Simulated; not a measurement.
# Bands of Sr3SnO

```
Sr Sn O
1.0
     5.12000    0.00000    0.00000
     0.00000    5.12000    0.00000
     0.00000    0.00000    5.12000
Sr Sn O
3 1 1
Direct
  0.00000 0.50000 0.50000
  0.50000 0.00000 0.50000
  0.50000 0.50000 0.00000
  0.00000 0.00000 0.00000
  0.50000 0.50000 0.50000
```

Atom numbers follow the list: Sr1, Sr2, Sr3, Sn4, O5.

The conventional cell has a = 5.120 Å, b = 5.120 Å, c = 5.120 Å, α = 90.00°, β = 90.00°, γ = 90.00°. Sr (atom 1) has 2 O at 2.56 Å as nearest neighbours. Around Sn (atom 4) lie 12 Sr at 3.62 Å. Around O (atom 5) lie 6 Sr at 2.56 Å.

The cell is COD entry 1530998, as deposited and not checked against the literature; nothing was relaxed. It differs from other determinations.

No spin–orbit coupling, which matters for the heavy atoms here.

Method: DFT, PBE, all-electron LAPW, scalar-relativistic.

Settings: a Γ-centred 5×5×5 k mesh, Fermi–Dirac smearing of 0.01 eV, basis error target 0.5 meV/atom, no spin polarisation.

Points in fractions of the reciprocal vectors of this cell: Γ (0, 0, 0), X (0, 0.5, 0), M (0.5, 0.5, 0), R (0.5, 0.5, 0.5). The path joins them by straight lines in the order Γ–X–M–Γ–R–X–R–M; legs that retrace an earlier one aren't tabulated. Energies are in eV from the Fermi level.

Problem. Metal or insulator at this level of theory?

Solution. No gap opens: metallic or semimetallic.

Problem. Tabulate bands 53 to 59, counted from the lowest band of the run, along the path.

Solution. 
```
k (1/Å)  point  band 53  band 54  band 55  band 56  band 57  band 58  band 59
   0.00      Γ    -3.59    -0.24    -0.24     0.01     0.01     0.01     0.52
   0.15           -3.61    -1.06    -0.29    -0.29    -0.11     0.41     0.58
   0.31           -3.66    -2.02    -0.63    -0.63     0.26     0.73     0.86
   0.46           -3.70    -2.72    -0.85    -0.85     0.75     0.93     1.49
   0.61      X    -3.72    -2.99    -0.92    -0.92     1.04     1.04     2.19
   0.77           -3.74    -2.85    -1.16    -0.97     1.16     1.17     2.32
   0.92           -3.79    -2.55    -1.59    -1.08     1.47     1.49     2.10
   1.07           -3.83    -2.22    -1.94    -1.19     1.73     1.89     1.93
   1.23      M    -3.85    -2.07    -2.07    -1.23     1.55     2.17     2.17
   1.44           -3.82    -2.19    -1.95    -1.14     1.43     1.84     2.04
   1.66           -3.73    -2.01    -1.59    -0.89     0.68     1.20     1.75
   1.88           -3.63    -1.15    -0.99    -0.45     0.12     0.70     0.95
   2.09      Γ    -3.59    -0.24    -0.24     0.01     0.01     0.01     0.52
   2.36           -3.81    -1.29    -0.96    -0.96     0.55     0.55     1.09
   2.63           -4.31    -2.09    -1.35    -1.35     1.19     1.19     2.02
   2.89           -4.80    -1.75    -1.30    -1.30     1.21     1.21     1.39
   3.16      R    -5.00    -1.15    -1.15    -1.15     0.80     0.80     0.80
   3.37           -4.82    -1.52    -1.48    -1.14     1.04     1.19     1.23
   3.59           -4.37    -2.17    -1.69    -1.09     1.58     1.66     1.84
   3.81           -3.91    -2.73    -1.32    -0.99     1.26     1.30     2.32
   4.03      X    -3.72    -2.99    -0.92    -0.92     1.04     1.04     2.19
   4.89      R    -5.00    -1.15    -1.15    -1.15     0.80     0.80     0.80
   5.05           -4.85    -1.34    -1.34    -1.16     0.88     1.05     1.05
   5.20           -4.46    -1.70    -1.70    -1.19     1.09     1.54     1.54
   5.35           -4.04    -1.97    -1.97    -1.22     1.38     1.94     1.94
   5.51      M    -3.85    -2.07    -2.07    -1.23     1.55     2.17     2.17
```

Run time: the run behind this (5 atoms in its input) needed 56 s of wall time on 2 threads (processor not recorded). The program was a development build.
